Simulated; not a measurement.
Runs of the program on CO2. Symmetry: P4_2/mnm, No. 136, tetragonal system. Conventional cell: a = 4.227 Å, b = 4.227 Å, c = 4.688 Å, α = 90.00°, β = 90.00°, γ = 90.00°. O (site symmetry m2m) has 1 C at 1.17 Å as nearest neighbours. Around C (site symmetry mmm) lie 2 O at 1.17 Å. The cell comes from a database or a generator and needn't be the stable form of this composition.

```tsv
level	cutoff (eV)	gap on the mesh (eV)	pressure (GPa)	relaxed volume (Å³/atom)
LDA	420	6.53	0.0	12.32
RPBE	420	(c)	0.0	23.05
BLYP	420	6.51	0.0	23.73
PBEsol	420	6.59	0.0	16.82
PBE	420	6.52	0.0	18.85
r2SCAN	500	7.29	0.0	(b)
revPBE	420	(a)	0.0	25.37
```

Alike in all rows: task relaxation of cell and atoms; potentials or basis built-in PAW; no spin polarisation; cell relaxed; k mesh 6 × 6 × 6; smearing fermi-dirac 0.05 eV.

**Question.** Fill in the values left out.

**Answer.** (a) 6.67; (b) 14.74; (c) 6.46.

Caveats: the plane-wave basis is chosen anew once the cell has moved, so the energies of steps on either side of that aren't comparable; the PAW data sets come from PBE, with cores solved anew for the run's functional, which leaves a small shift of forces and pressure (some runs); the volume moved by over 15 % (some runs).

A k mesh can miss the band edges.

Wall times with 6 atoms in the input: LDA cell relaxation, 23 s; r2SCAN cell relaxation, 32 s; PBE cell relaxation, 35 s; PBEsol cell relaxation, 37 s; RPBE cell relaxation, 51 s; revPBE cell relaxation, 67 s; BLYP cell relaxation, 78 s. They ran on 2 threads of Arm Neoverse V2. This isn't a like-for-like benchmark. The hosts were shared, so the times are rough. The program was a development build.
